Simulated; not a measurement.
## Sn2Pt: the effect of functional

Crystal: Sn2Pt.

```
CELL_PARAMETERS angstrom
0.00000 3.27551 3.27551
3.27551 0.00000 3.27551
3.27551 3.27551 0.00000
ATOMIC_POSITIONS crystal
Pt 0.00000 0.00000 0.00000
Sn 0.75000 0.75000 0.75000
Sn 0.25000 0.25000 0.25000
```

The cell isn't the ideal one: volume scaled by 1.06.

Alike in all runs:

- Program: an electronic-structure code
- Task: single point
- Potentials or basis: all-electron LAPW, scalar-relativistic
- Cutoff: 234 eV (chosen from the basis error)
- Basis error allowed: 0.002 eV/atom
- k mesh: 7 × 7 × 7
- Occupations: fermi-dirac, width 0.05 eV
- Spin: no spin polarisation

```tsv
functional	pressure (GPa)
LDA	-6.5
PBEsol	-4.3
r2SCAN	?
```

What does the run with functional r2SCAN give?

Pressure -3.1 GPa.

Timing: 3 timed runs behind this (inputs of 3 atoms) took 5.9 to 8.4 s of wall time each, on 2 threads of AMD EPYC 7R43 (Zen 3). The hosts were shared, so the times are rough. The program was a development build.
